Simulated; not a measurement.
# A series in volume scale on CdS

Free energy against uniform scaling of the volume at fixed shape and fractions; periodic cell, basis, potentials, k mesh and filling as listed. The results are calculated, by an electronic-structure code.

The cell before it is scaled or strained (space group Pmmn, No. 59):
```
CELL_PARAMETERS angstrom
3.89840 0.00000 0.00000
0.00000 5.51150 0.00000
0.00000 0.00000 3.89810
ATOMIC_POSITIONS crystal
Cd 0.50000 0.50000 0.24303
Cd 0.00000 0.00000 0.75697
S 0.50000 0.00000 0.25516
S 0.00000 0.50000 0.74484
```

Settings of every row: functional PBEsol; dispersion none; potentials PAW; wave cutoff 500 eV; density cutoff 2000 eV; k mesh 6x4x6; k shift 0x0x0; occupations fixed; smearing width 0 eV; spin none.

Limits: coarse k mesh, up to 40 meV an atom off; the cell comes from a prototype or a list of computed structures and needn't be the stable phase.

| row | volume scale | V (Å³/atom) | energy above lowest point (meV/atom) |
| --- | --- | --- | --- |
| 1 | 0.88 | 18.426 | ? |
| 2 | 0.92 | 19.264 | 0 |
| 3 | 0.96 | 20.101 | 0.5 |
| 4 | 1 | 20.939 | 17.5 |
| 5 | 1.04 | 21.776 | 47.4 |
| 6 | 1.08 | 22.614 | 87.5 |
| 7 | 1.12 | 23.451 | 135.3 |

Question: what energy above lowest point should row 1 give?

Worked fit of energy above lowest point. Take u = (V_r/V)^(2/3) − 1 with V_r = 21.358 Å³ an atom, which is twice the finite (Eulerian) strain; such expansions in the strain, on which the Birch-Murnaghan equation of state is built, carry the rest volume and the bulk modulus. The shown rows have u = 0.07121, 0.04127, 0.0133, -0.01284, -0.03738, -0.06042. Least squares give energy above lowest point = 31.06 − 1149.76 × u + 9754.2 × u² + 3755 × u³ meV/atom; a parabola predicts inner rows, each left out in turn, worse (root mean square 0.34 against 0.041 meV/atom). All shown rows lie on it to the printed digit. Its lowest point lies at u = 0.0571, or V = 19.65 Å³ an atom, and the curvature there gives the bulk modulus at fixed shape and fractions, B = (4/9)(1 + u)² E″(u)/V = 84.2 GPa. Letting shape and atoms relax would as a rule lower it, by much in layered, chain or molecular crystals. The withheld row has u = 0.10345, so the fit gives 31.06 − 1149.76 × (0.10345) + 9754.2 × (0.10345)² + 3755 × (0.10345)³ = 20.7 meV/atom.

The calculation gave 20.6 meV/atom. The fit lies 0.1 meV/atom (0.074 % of the column's range) above it, one unit of the last digit. This row lies beyond the range of the fit.

Timing: 7 timed runs behind this (inputs of 4 atoms) needed 3.9 to 5.3 s of wall time each (median 4.9 s), on one thread of Intel Xeon at 2.3 GHz. The hosts were shared with other jobs. The program was a development build.
